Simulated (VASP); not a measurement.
# CsI (Fm-3m) in VASP: notebook

The runs below take CsI through single point, relaxation of cell and atoms, with PBEsol.

Everything below comes from runs of VASP 6.6.1. Logs are shortened: lines on timing, memory, paths and dates and some standing lists are left out, and cuts for length are marked.

**1. The undisturbed crystal**

It takes space group Fm-3m (No. 225, cubic). The conventional cell has a = 7.638 Å, b = 7.638 Å, c = 7.638 Å, α = 90.00°, β = 90.00°, γ = 90.00°. Around Cs (site symmetry m-3m) lie 6 I at 3.82 Å. I (site symmetry m-3m) is surrounded by 6 Cs at 3.82 Å.

The cell comes from a database or a generator and needn't be the stable form of this composition.

**2. Single point, PBEsol (cell and atoms relaxed tightly for response)**

Contents of INCAR:

```
PREC = Accurate
ENCUT = 520
EDIFF = 1E-6
ISMEAR = 0
SIGMA = 0.01
LREAL = F
LASPH = T
NELM = 80
ALGO = Fast
ISIF = 2
LWAVE = F
LCHARG = T
GGA = PS
LELF = T
LVHAR = T
NBANDS = 15
```

Contents of KPOINTS:

```
Automatic mesh
0
Gamma
  6 6 6
```

Contents of POSCAR:

```
CsI
1.0
    0.0000000000      3.8187950971      3.8187950971
    3.8187950971      0.0000000000      3.8187950971
    3.8187950971      3.8187950971      0.0000000000
Cs I
1 1
Direct
    0.0000000000      0.0000000000      0.0000000000
    0.5000000000      0.5000000000      0.5000000000
```

Potentials or basis: VASP PAW PBE potentials, release 64 (Cs_sv, I).

Run with:

```bash
$ cat potpaw_PBE.64/Cs_sv/POTCAR potpaw_PBE.64/I/POTCAR > POTCAR
$ mpirun -np 1 vasp_std > vasp.out
```

OUTCAR:

```text
PREC = Accurate
   ENCUT = 520
   EDIFF = 1E-6
   ISMEAR = 0
   LREAL = F
   LASPH = T
   NELM = 80
   ISIF = 2
   GGA = PS

 ion  position               nearest neighbor table
   1  0.000  0.000  0.000-
   2  0.500  0.500  0.500-

  LATTYP: Found a face centered cubic cell.
 ALAT       =     7.6375901942

  Lattice vectors:

 A1 = (   0.0000000000,   3.8187950971,   3.8187950971)
 A2 = (   3.8187950971,   0.0000000000,   3.8187950971)
 A3 = (   3.8187950971,   3.8187950971,   0.0000000000)

Analysis of symmetry for initial positions (statically):
=====================================================================
 Subroutine PRICEL returns:
 Original cell was already a primitive cell.

 Routine SETGRP: Setting up the symmetry group for a
 face centered cubic supercell.

 Subroutine GETGRP returns: Found 48 space group operations
 (whereof 48 operations were pure point group operations)
 out of a pool of 48 trial point group operations.

The static configuration has the point symmetry O_h .

Analysis of symmetry for dynamics (positions and initial velocities):
=====================================================================
 Subroutine PRICEL returns:
 Original cell was already a primitive cell.

 Routine SETGRP: Setting up the symmetry group for a
 face centered cubic supercell.

 Subroutine GETGRP returns: Found 48 space group operations
 (whereof 48 operations were pure point group operations)
 out of a pool of 48 trial point group operations.

The dynamic configuration has the point symmetry O_h .

 Subroutine INISYM returns: Found 48 space group operations
 (whereof 48 operations are pure point group operations),
 and found     1 'primitive' translations

----------------------------------------------------------------------------------------

                                     Primitive cell

  volume of cell :     111.3805

  direct lattice vectors                    reciprocal lattice vectors
     0.000000000  3.818795097  3.818795097    -0.130931351  0.130931351  0.130931351
     3.818795097  0.000000000  3.818795097     0.130931351 -0.130931351  0.130931351
     3.818795097  3.818795097  0.000000000     0.130931351  0.130931351 -0.130931351

  length of vectors
     5.400591818  5.400591818  5.400591818     0.226779752  0.226779752  0.226779752

  position of ions in fractional coordinates (direct lattice)
     0.000000000  0.000000000  0.000000000
     0.500000000  0.500000000  0.500000000

  ion indices of the primitive-cell ions
   primitive index   ion index
                 1           1
                 2           2

----------------------------------------------------------------------------------------

 KPOINTS: Automatic mesh

Automatic generation of k-mesh.
 Grid dimensions read from file:
 generate k-points for:    6    6    6

 Generating k-lattice:

  Cartesian coordinates                     Fractional coordinates (reciprocal lattice)
    -0.021821892  0.021821892  0.021821892     0.166666667  0.000000000  0.000000000
     0.021821892 -0.021821892  0.021821892     0.000000000  0.166666667  0.000000000
     0.021821892  0.021821892 -0.021821892     0.000000000  0.000000000  0.166666667

  Length of vectors
     0.037796625  0.037796625  0.037796625

  Shift w.r.t. Gamma in fractional coordinates (k-lattice)
     0.000000000  0.000000000  0.000000000

 Subroutine IBZKPT returns following result:
 ===========================================

 Found     16 irreducible k-points:

 Following reciprocal coordinates:
            Coordinates               Weight
  0.000000  0.000000  0.000000      1.000000
  0.166667  0.000000  0.000000      8.000000
  0.333333  0.000000  0.000000      8.000000
  0.500000  0.000000  0.000000      4.000000
  0.166667  0.166667  0.000000      6.000000
  0.333333  0.166667  0.000000     24.000000
[... 8 lines left out ...]
 -0.333333  0.333333  0.166667     24.000000
 -0.333333  0.500000  0.166667     12.000000
   k-points           NKPTS =     16   k-points in BZ     NKDIM =     16   number of bands    NBANDS=     15
   number of dos      NEDOS =    301   number of ions     NIONS =      2
   total plane-waves  NPLWV =  64000
   dimension x,y,z NGX =    40 NGY =   40 NGZ =   40
   dimension x,y,z NGXF=    80 NGYF=   80 NGZF=   80
   ions per type =               1   1
   NGX,Y,Z   is equivalent  to a cutoff of  12.31, 12.31, 12.31 a.u.
   NGXF,Y,Z  is equivalent  to a cutoff of  24.63, 24.63, 24.63 a.u.
 SYSTEM =  unknown system
   PREC   = accura    normal or accurate (medium, high low for compatibility)
   ISTART =      0    job   : 0-new  1-cont  2-samecut
   ICHARG =      2    charge: 1-file 2-atom 10-const
   ISPIN  =      1    spin polarized calculation?
   LNONCOLLINEAR =      F non collinear calculations
   LSORBIT =      F    spin-orbit coupling
   LASPH  =      T    aspherical Exc in radial PAW
   ENCUT  =  520.0 eV  38.22 Ry    6.18 a.u.  10.04 10.04 10.04*2*pi/ulx,y,z
   NELM   =     80;   NELMIN=  2; NELMDL= -5     # of ELM steps
   EDIFF  = 0.1E-05   stopping-criterion for ELM
   LREAL  =      F    real-space projection
   EDIFFG = 0.1E-04   stopping-criterion for IOM
   NSW    =      0    number of steps for IOM
   IBRION =     -1    ionic relax: 0-MD 1-quasi-New 2-CG
   NFREE  =      0    steps in history (QN), initial steepest desc. (CG)
   ISIF   =      2    stress and relaxation
   ISYM   =      2    0-nonsym 1-usesym 2-fastsym
   POTIM  = 0.5000    time-step for ionic-motion
   TEBEG  =    0.0;   TEEND  =   0.0 temperature during run
   PSTRESS=    0.0 pullay stress
   NELECT =      16.0000    total number of electrons
   NUPDOWN=      -1.0000    fix difference up-down
   EMIN   =  10.00;   EMAX   =-10.00  energy-range for DOS
   EFERMI =   0.00;   METHOD = LEGACY
   ISMEAR =     0;   SIGMA  =   0.01  broadening in eV -4-tet -1-fermi 0-gaus
   EFERMI_NEDOS =   21; number of points for ismear=-14 and -15
   IALGO  =     68    algorithm
   IMIX   =      4    mixing-type and parameters
     AMIX     =   0.40;   BMIX     =  1.00
     AMIX_MAG =   1.60;   BMIX_MAG =  1.00
  volume/ion in A,a.u.               =      55.69       375.82
  Fermi-wavevector in a.u.,A,eV,Ry     =   0.857390  1.620232 10.001885  0.735118
  Thomas-Fermi vector in A             =   1.974436
   LORBIT       =      0    0 simple, 1 ext, 2 COOP (PROOUT), +10 PAW based schemes
   GGA     = PS    functional components
   LHFCALC =     F    Hartree Fock is set to
   AEXX    =    0.0000 exact exchange contribution
   IVDW    =     0    specifies the selected vdW correction
   LEPSILON=     F    determine dielectric tensor
   LRPA    =     F    only Hartree local field effects (RPA)
 non-spin polarized calculation
 RMM-DIIS sequential band-by-band and
 Gauss-broadening in eV      SIGMA  =   0.01
  energy-cutoff  :      520.00
  volume of cell :      111.38
 maximum number of plane-waves:      3024
   NGX = 21   NGY = 21   NGZ = 21

 number of electron      16.0000001 magnetization

 Free energy of the ion-electron system (eV)
  ---------------------------------------------------
  ext. energy  EPLUGINS =         0.00000000
  ---------------------------------------------------
  free energy    TOTEN  =        -5.76749837 eV

  energy without entropy =       -5.76749837  energy(sigma->0) =       -5.76749837

 E-fermi :  -0.4692     XC(G=0):  -7.1478

 val. band max:       -0.5493123249   @ k =   0.0000   0.0000   0.0000
 cond. band min:       3.3504415648   @ k =   0.0000   0.0000   0.0000
 fundamental gap:      3.8997538897
 Fermi energy:        -0.4692386516

 k-point     1 :       0.0000    0.0000    0.0000
  band No.  band energies     occupation
      1     -20.3679      2.00000
      2     -10.8282      2.00000
      3      -7.1577      2.00000
      4      -7.1577      2.00000
      5      -7.1577      2.00000
      6      -0.5493      2.00000
      7      -0.5493      2.00000
      8      -0.5493      2.00000
      9       3.3504      0.00000
     10       5.0452      0.00000
     11       5.0452      0.00000
     12       5.0452      0.00000
     13       5.6390      0.00000
     14       5.6390      0.00000
     15       8.2086      0.00000

 k-point     2 :       0.1667    0.0000    0.0000
  band No.  band energies     occupation
      1     -20.3652      2.00000
      2     -10.8421      2.00000
      3      -7.1584      2.00000
      4      -7.1584      2.00000
      5      -7.1425      2.00000
      6      -0.8253      2.00000
      7      -0.6589      2.00000
      8      -0.6589      2.00000
      9       3.9224      0.00000
     10       5.0203      0.00000
     11       5.3212      0.00000
     12       5.3212      0.00000
     13       6.0526      0.00000
     14       6.0526      0.00000
     15       8.9890      0.00000

 k-point     3 :       0.3333    0.0000    0.0000
  band No.  band energies     occupation
      1     -20.3597      2.00000
      2     -10.8697      2.00000
      3      -7.1597      2.00000
      4      -7.1597      2.00000
      5      -7.1124      2.00000
      6      -1.2622      2.00000
      7      -0.8584      2.00000
      8      -0.8584      2.00000
      9       4.8999      0.00000
     10       5.4370      0.00000
     11       6.0946      0.00000
     12       6.0946      0.00000
     13       7.0946      0.00000
     14       7.0946      0.00000
     15       8.9165      0.00000

 k-point     4 :       0.5000    0.0000    0.0000
  band No.  band energies     occupation
      1     -20.3569      2.00000
      2     -10.8834      2.00000
      3      -7.1602      2.00000
      4      -7.1602      2.00000
      5      -7.0974      2.00000
      6      -1.4458      2.00000
      7      -0.9501      2.00000
      8      -0.9501      2.00000
      9       5.3199      0.00000
     10       5.8685      0.00000
     11       6.9049      0.00000
     12       6.9050      0.00000
     13       7.7478      0.00000
     14       7.7478      0.00000
     15       8.5925      0.00000
[... 163 lines left out ...]
 k-point    14 :       0.5000    0.3333    0.1667
  band No.  band energies     occupation
      1     -20.3563      2.00000
      2     -10.8415      2.00000
      3      -7.2517      2.00000
      4      -7.2195      2.00000
      5      -7.1465      2.00000
      6      -1.1518      2.00000
      7      -0.8750      2.00000
      8      -0.7051      2.00000
      9       4.5899      0.00000
     10       5.3149      0.00000
     11       6.4741      0.00000
     12       6.9106      0.00000
     13       7.1717      0.00000
     14       7.5577      0.00000
     15       8.2998      0.00000

 k-point    15 :      -0.3333    0.3333    0.1667
  band No.  band energies     occupation
      1     -20.3545      2.00000
      2     -10.8370      2.00000
      3      -7.2727      2.00000
      4      -7.2630      2.00000
      5      -7.1311      2.00000
      6      -1.1310      2.00000
      7      -0.8400      2.00000
      8      -0.8193      2.00000
      9       5.1545      0.00000
     10       5.2738      0.00000
     11       6.5249      0.00000
     12       6.5355      0.00000
     13       7.5090      0.00000
     14       8.3615      0.00000
     15       8.4667      0.00000

 k-point    16 :      -0.3333    0.5000    0.1667
  band No.  band energies     occupation
      1     -20.3538      2.00000
      2     -10.8143      2.00000
      3      -7.3407      2.00000
      4      -7.2762      2.00000
      5      -7.1594      2.00000
      6      -0.9509      2.00000
      7      -0.8175      2.00000
      8      -0.7203      2.00000
      9       4.3944      0.00000
     10       5.9649      0.00000
     11       5.9801      0.00000
     12       6.6106      0.00000
     13       7.3820      0.00000
     14       7.9973      0.00000
     15       8.8118      0.00000

------------------------ aborting loop because EDIFF is reached ----------------------------------------

  FORCE on cell =-STRESS in cart. coord.  units (eV):
  Direction    XX          YY          ZZ          XY          YZ          ZX
  --------------------------------------------------------------------------------------
  -------------------------------------------------------------------------------------
  Total        0.0242611      0.0242611      0.0242611      0.0000000     -0.0000000      0.0000000
  in kB        0.3489891      0.3489891      0.3489891      0.0000000     -0.0000000      0.0000000
  external PRESSURE =       0.3489891 kB  Pullay stress =       0.0000000 kB

 VOLUME and BASIS-vectors are now :
 -----------------------------------------------------------------------------
  energy-cutoff  :      520.00
  volume of cell :      111.38
      direct lattice vectors                 reciprocal lattice vectors
     0.000000000  3.818795097  3.818795097    -0.130931351  0.130931351  0.130931351
     3.818795097  0.000000000  3.818795097     0.130931351 -0.130931351  0.130931351
     3.818795097  3.818795097  0.000000000     0.130931351  0.130931351 -0.130931351

 POSITION                                       TOTAL-FORCE (eV/Angst)
 -----------------------------------------------------------------------------------
      0.00000      0.00000      0.00000         0.000000      0.000000      0.000000
      3.81880      3.81880      3.81880         0.000000      0.000000      0.000000
 -----------------------------------------------------------------------------------
    total drift:                                0.000000     -0.000000     -0.000000

  FREE ENERGIE OF THE ION-ELECTRON SYSTEM (eV)
  ---------------------------------------------------
  free  energy   TOTEN  =        -5.7674983684 eV

  energy  without entropy=       -5.7674983684  energy(sigma->0) =       -5.76749837
```

Run time: 52 s. Hardware: 1 thread of Intel Xeon Platinum 8259CL at 2.50GHz (Skylake/Cascade Lake), shared host; peak memory 0.24 GiB.

What came out:

| Property | Result |
| --- | --- |
| Free energy | -5.7675 eV |
| Pressure | 0.0 GPa |
| Band gap on the k mesh | 3.90 eV, direct |

Caveat: the PAW data sets were made with another functional, which shifts forces and pressure a little; spin-orbit coupling is left out, which moves the levels of the heavy elements. A k mesh can miss the band edges.

(Part 1 of 2 ends here.)
